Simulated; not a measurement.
**Run on MnRh (Pm-3m) — spiral at q = 0**

All numbers below come from DFT, PBE, all-electron LAPW, scalar-relativistic.

Command: `dft run input.yaml --threads 2 --pin off --max-ram 5120MiB --backend cpu --events-out ev --progress --plain --runs-dir out`

```yaml
crystal:
  lattice:
    - [3.044, 0.0, 0.0]
    - [0.0, 3.044, 0.0]
    - [0.0, 0.0, 3.044]
  atoms:
    - { symbol: Mn, position: [0.0, 0.0, 0.0], spin: 3.5, spin_axis: [1.0, 0.0, 0.0] }
    - { symbol: Rh, position: [0.5, 0.5, 0.5], spin: 0.5, spin_axis: [1.0, 0.0, 0.0] }
magnetization:
  noncollinear: true
  spin_spiral: { q: [0.0, 0.0, 0.0] }
kpoints:
  mp_grid: { grid: [12, 12, 12] }
scf:
  occupations: { method: fermi_dirac, width: 0.05 }
  lower_state_search: "off"
hamiltonian:
  xc: pbe
  pseudopotentials: { kind: all_electron, lapw: { basis_error: 0.001 } }
output:
  eigenvalues: false
```

Output:

```
settings of this run that can trade accuracy for cost: output.eigenvalues: false. Do not mix this run's numbers with those of runs without the same settings; the input reference describes each key
LAPW: plane waves up to 8.526 Å⁻¹, error target 1.0e-3 eV per atom; small_component_spin mean_spin; Mn in spheres of 1.292 Å, 15 of its electrons in bands, Dirac shells []; Rh in spheres of 1.344 Å, 27 of its electrons in bands, Dirac shells [] (how accurate: hamiltonian.pseudopotentials.lapw.basis_error, Limitations)
Engine: dft
Pseudopotentials: kind: all_electron
Pseudopotential: Mn, LAPW, valence charge 15, lapw/all_electron/scalar/gaussian/Mn, Koelling and Harmon's equation, gaussian nucleus
Pseudopotential: Rh, LAPW, valence charge 27, lapw/all_electron/scalar/gaussian/Rh, Koelling and Harmon's equation, gaussian nucleus
Functional definition: PBE
  parameter kappa = 0.804
  parameter beta = 0.06672455060314922
  exchange = pbe_x(kappa = kappa, mu = beta*pi^2/3)
  correlation = pbe_c(beta = beta)
Crystal: 2 atoms, lattice volume = 28.206 Å³
Basis set: ecut = 276.946453620705 eV, 305 PW (Γ), exchange–correlation at level 2
Bands: 52, of which v1, the nominal top of the filled ones, is band 42 counted from 1 (41 counted from 0)
Symmetry: 48 space group operations
k-points: 84 of 1728
Spin spiral: q = (0, 0, 0) of the reciprocal vectors; moments are told in the frame that turns with it, a site's in that at the site
Non-local potential: Mn, projectors of the file, none
Non-local potential: Rh, projectors of the file, none
Initial density: superposition of atomic densities (chi_scale 0.1, normalization cell)
Starting moments: Σ|m| = 4 μB on 2 of 2 sites
Initial wavefunctions: plane waves of lowest kinetic energy (no species holds an atomic orbital)
Functional: x = pbe(κ = 0.804, μ = 0.2195149727645171), c = pbe(β = 0.06672455060314922)
iter 1 solved again at ethr=1.11e-2 eV; its pass at ethr=1.00e-1 eV (dr2=4.67e0 eV) is discarded
SCF iter   1: F=—  HF=-161717.010636 eV  |F-HF|=—  |Δ(HF+E_count)|=         —  Δρ=1.01e-1  dr2=4.68e0  dr2_m=2.96e-2  ethr=1.11e-2  |M|=3.55e0 ∫|m|=3.57e0 μB  β_m=0.30  ⟨swp⟩=2.0  Hψ=29151  notcnv=0
preconditioner: auto → none  [metal: Δε(μ)=0.014 eV  Ē_g=6.148 eV  σ=0.050 eV  W_gap=0.07  n_scr=6 (ndim 8)  ℏωp=28.0 eV  f_vac=0.000  D(μ)=2.71/eV (n_scr^D=32)]
SCF iter   2: F=—  HF=-161721.963870 eV  |F-HF|=—  |Δ(HF+E_count)|=    4.95e0  Δρ=1.81e-1  dr2=1.62e1  dr2_m=1.90e-1  ethr=1.11e-2  |M|=2.73e0 ∫|m|=2.74e0 μB  β_m=0.30  ⟨swp⟩=2.3  Hψ=12711  notcnv=0
iter 3 solved again at ethr=1.67e-4 eV; its pass at ethr=1.11e-2 eV (dr2=7.00e-2 eV) is discarded
SCF iter   3: F=—  HF=-161715.629480 eV  |F-HF|=—  |Δ(HF+E_count)|=    6.33e0  Δρ=2.90e-2  dr2=6.99e-2  dr2_m=5.42e-2  ethr=1.67e-4  |M|=4.01e0 ∫|m|=4.03e0 μB  β_m=1.00  ⟨swp⟩=2.0  Hψ=22284  notcnv=0
SCF iter   4: F=—  HF=-161715.755417 eV  |F-HF|=—  |Δ(HF+E_count)|=   1.26e-1  Δρ=6.48e-3  dr2=8.49e-3  dr2_m=2.71e-3  ethr=1.66e-4  |M|=4.09e0 ∫|m|=4.13e0 μB  β_m=1.00  ⟨swp⟩=2.0  Hψ=13388  notcnv=0
SCF iter   5: F=—  HF=-161715.770149 eV  |F-HF|=—  |Δ(HF+E_count)|=         —  Δρ=1.17e-3  dr2=6.21e-4  dr2_m=8.78e-5  ethr=2.02e-5  |M|=4.09e0 ∫|m|=4.15e0 μB  β_m=0.30  ⟨swp⟩=2.6  Hψ=12858  notcnv=0
Mixer restart at iter 5: flushing history
the basis was enlarged: its passes take 13.4 MiB over the memory plan, 2 of 2 planned eigensolver slots
spin-set hold released at iteration 5 (site moments contracting): the magnetisation degrees of freedom join the quasi-Newton model from the next iteration; the mixer history was flushed
SCF iter   6: F=—  HF=-161715.768662 eV  |F-HF|=—  |Δ(HF+E_count)|=   1.49e-3  Δρ=1.23e-3  dr2=5.72e-5  dr2_m=9.70e-5  ethr=1.48e-6  |M|=4.09e0 ∫|m|=4.16e0 μB  β_m=0.38  ⟨swp⟩=2.0  Hψ=12733  notcnv=0
SCF iter   7: F=—  HF=-161715.768799 eV  |F-HF|=—  |Δ(HF+E_count)|=   1.37e-4  Δρ=8.48e-4  dr2=3.46e-4  dr2_m=4.65e-5  ethr=1.36e-7  |M|=4.09e0 ∫|m|=4.16e0 μB  β_m=0.69  ⟨swp⟩=2.4  Hψ=12768  notcnv=0
SCF iter   8: F=—  HF=-161715.770665 eV  |F-HF|=—  |Δ(HF+E_count)|=   1.87e-3  Δρ=3.32e-3  dr2=5.42e-3  dr2_m=3.88e-5  ethr=1.36e-7  |M|=4.09e0 ∫|m|=4.16e0 μB  β_m=0.16  ⟨swp⟩=3.0  Hψ=14116  notcnv=0  recentre
SCF iter   9: F=—  HF=-161715.768839 eV  |F-HF|=—  |Δ(HF+E_count)|=   1.83e-3  Δρ=6.12e-4  dr2=1.09e-5  dr2_m=2.42e-5  ethr=1.36e-7  |M|=4.09e0 ∫|m|=4.16e0 μB  β_m=0.44  ⟨swp⟩=3.0  Hψ=13940  notcnv=0
SCF iter  10: F=—  HF=-161715.768934 eV  |F-HF|=—  |Δ(HF+E_count)|=   9.50e-5  Δρ=4.21e-5  dr2=2.32e-7  dr2_m=1.15e-7  ethr=2.59e-8  |M|=4.09e0 ∫|m|=4.16e0 μB  β_m=0.59  ⟨swp⟩=3.0  Hψ=14054  notcnv=0
iter 11 met the thresholds in force, and the SCF goes on: an eigenvalue changes by 0.72 meV, over its tolerance of 0.50 meV (output.eigenvalues, Limitations)
SCF iter  11: F=-161715.768935 eV  HF=-161715.768935 eV  |F-HF|=5.36e-9  |Δ(HF+E_count)|=   5.81e-7  Δρ=6.44e-6  dr2=5.44e-9  dr2_m=2.68e-9  ethr=5.52e-10  |M|=4.09e0 ∫|m|=4.16e0 μB  β_m=0.79  ⟨swp⟩=3.0  Hψ=13579  notcnv=0
SCF iter  12: F=-161715.768935 eV  HF=-161715.768935 eV  |F-HF|=8.15e-10  |Δ(HF+E_count)|=   2.54e-8  Δρ=1.55e-6  dr2=5.08e-10  dr2_m=1.55e-10  ethr=1.30e-11  |M|=4.09e0 ∫|m|=4.16e0 μB  ⟨swp⟩=3.0  Hψ=13804  notcnv=0
SCF 1 converged in 12 iterations: F = -161715.768935 eV  dr2 = 5.08e-10
SCF converged after 12 iterations
an eigenvalue changed by more than its tolerance at an iteration that met the thresholds in force, so the SCF went on 1 time: the last check found none over its tolerance
Magnetization: |M| = 4.0918 μB,  M = (+4.0918, +0.0000, +0.0000) μB
Absolute magnetization: 4.1648 μB (∫|m|)
  site 0: m = (+3.5370, +0.0000, +0.0000) μB, |m| = 3.5370 μB  (R = 1.29 Å)
  site 1: m = (+0.5350, +0.0000, +0.0000) μB, |m| = 0.5350 μB  (R = 1.34 Å)
Free energy (F): -161715.768935 eV
Harris-Foulkes:  -161715.768935 eV  (|F-HF|=8.15e-10)
Internal energy: -161715.757457 eV  (E = F + TS)
E sigma→0 (E₀):  -161715.763196 eV
Entropy (-TS):   -0.011477 eV (-5.739 meV/atom)
Fermi energy:    19.529113 eV
--- Per-component energies (eV) ---
  E_band       = -3063.451546
  E_kinetic    = 167547.499923
  E_xc         = -5205.365712
  E_electrostatic = -324057.891668  (all electrons and nuclei)
  E_smearing   = -0.011477  (= −TS)
  E_closure    = 0.000000  (closes the sum)
  E_atoms      = -161698.762906  (free atoms, spherical and without spin; not in F)
  Σ components = -161715.768935   (vs F -161715.768935, Δ=0.00e0)
  Basis errors (estimates in eV, not in F): energy 2.9e-4 per atom: plane waves 2.3e-4 (1.2e-4 summed), levels above the bands 3.3e-68, relativity 3.7e-8, radial functions 5.2e-5, core shells 3.1e-7; eigenvalues (radial functions only) 1.4e-6; not estimated: angular momenta, meshes, grids; target (lapw.basis_error) 1.0e-3; muffin-tin radii Mn 1.292 Å, Rh 1.344 Å
settings of this run that can trade accuracy for cost: output.eigenvalues: false. Do not mix this run's numbers with those of runs without the same settings; the input reference describes each key
```

Site moments (μB): Mn1 3.54, Rh2 0.54. Cell moment 4.09 μB in the turning frame.

The runs typed with the search for lower states off end where their start leads. None of this fixes the real material's magnetic order: only patterns that fit the cell were computed, at zero temperature, with a functional that can overstate moments.

It took 2 min on 2 threads of Arm Neoverse V2 (shared host), peak memory 0.94 GiB.
